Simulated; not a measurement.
# Does relaxation matter for the field gradients of CaRh₂O₄?

Start: a COD entry, taken as it stands.

Space group Pnma (No. 62); a = 9.0354, b = 3.0340, c = 10.7062 Å.

```
site  Wyckoff  site symmetry       x       y       z
  Ca       4c            .m.  0.2381  0.2500  0.3401
 Rh5       4c            .m.  0.0864  0.2500  0.6001
 Rh9       4c            .m.  0.0563  0.2500  0.1151
 O13       4c            .m.  0.3015  0.2500  0.6622
 O17       4c            .m.  0.3825  0.2500  0.9764
 O21       4c            .m.  0.4688  0.2500  0.2114
 O25       4c            .m.  0.0850  0.2500  0.9274
```

One atom of each set is listed.

Level of theory: DFT, PBE, plane waves and PAW, scalar-relativistic, 420 eV cutoff, Γ-centred 3×7×2 k-points, Fermi–Dirac smearing 0.02 eV.

The largest force at the start is 1.0 eV/Å. Relaxing the ions at fixed cell moves them by 0.123 Å at most (atom 24, O) and 0.068 Å rms. End positions:

Ca (0.2350, 0.2500, 0.3387)
Rh5 (0.0919, 0.2500, 0.5983)
Rh9 (0.0532, 0.2500, 0.1165)
O13 (0.3056, 0.2500, 0.6682)
O17 (0.3815, 0.2500, 0.9700)
O21 (0.4556, 0.2500, 0.2139)
O25 (0.0906, 0.2500, 0.9273)

```tsv
site	moved (Å)	first shell before	first shell after	V_zz before (10²¹ V/m²)	η before
Ca	0.032	8 O at 2.37–2.50 Å	8 O at 2.32–2.59 Å	-1.12	0.89
Rh5	0.053	6 O at 1.99–2.05 Å	6 O at 2.00–2.07 Å	-3.07	0.90
Rh9	0.031	6 O at 2.02–2.05 Å	6 O at 2.02–2.06 Å	-2.61	0.06
O13	0.074	3 Rh at 2.05 Å, 2 Ca at 2.46 Å	3 Rh at 2.06–2.07 Å, 2 Ca at 2.40 Å	-8.05	0.40
O17	0.069	3 Rh at 2.02–2.03 Å, 2 Ca at 2.37 Å	3 Rh at 2.04–2.06 Å, 2 Ca at 2.32 Å	-4.65	0.28
O21	0.123	3 Rh at 1.99–2.02 Å; also 2 Ca at 2.49–2.50 Å	3 Rh at 2.00–2.02 Å, 1 Ca at 2.40 Å; also 1 Ca at 2.59 Å	-12.49	0.32
O25	0.050	3 Rh at 2.03 Å, 2 Ca at 2.39 Å	3 Rh at 2.05 Å, 2 Ca at 2.38 Å	-4.11	0.14
```

**Question.** What are V_zz and η after the relaxation?

**Answer.** 

```json
{"site": "Ca", "V_zz after": "-1.24", "η after": "0.14", "change of V_zz": "-0.12"}
{"site": "Rh5", "V_zz after": "3.01", "η after": "0.87", "change of V_zz": "–"}
{"site": "Rh9", "V_zz after": "-2.03", "η after": "0.02", "change of V_zz": "+0.58"}
{"site": "O13", "V_zz after": "-7.15", "η after": "0.40", "change of V_zz": "+0.90"}
{"site": "O17", "V_zz after": "-4.00", "η after": "0.45", "change of V_zz": "+0.65"}
{"site": "O21", "V_zz after": "-12.71", "η after": "0.33", "change of V_zz": "-0.22"}
{"site": "O25", "V_zz after": "-3.62", "η after": "0.16", "change of V_zz": "+0.49"}
```

The largest change of V_zz along a kept axis is on O13, from -8.05 to -7.15. In per cent, |V_zz| changes by +11 on Ca, -22 on Rh, -14 to +2 on O (all sites that start above 0.5, bar those whose gradient vanishes or changes sign or whose main axis turns by over 40°). Where |V_zz| stays above 0.1 and the axes keep their order, η moves most on O17, from 0.28 to 0.45. On Ca V_xx and V_yy change places (or their axes turn by over 50°), so the two values of η hide a larger change. On Rh5 the largest principal value lies along another axis in the second run, so the two V_zz can't be compared directly.

Without spin–orbit coupling (the program notes it for Rh) the gradients can shift by some per cent, and by up to a factor of two, as the program warns. With these PAW files V_zz is typically within 2 to 3 % of all-electron values, but misses above 10 % occur on Rh.
Before: At this cell the PBE pressure is 15 GPa (principal stresses up to 20 GPa in size), so with PBE the cell would grow if it were relaxed. The entry's cell may itself be off.
After: At this cell the PBE pressure is 13 GPa (principal stresses up to 17 GPa in size), so with PBE the cell would grow if it were relaxed. The entry's cell may itself be off.

Of two timed runs behind this (inputs of 28 atoms), the shorter took 85 s of wall time and the longer 5.1 min, on one thread of Arm Neoverse V1. Launch command: `dft run input.yaml --threads 1 --pin off --max-ram 3072MiB --backend cpu --events-out ev --progress --plain --runs-dir out`. The hosts were shared, so the times are rough. The program was a development build.
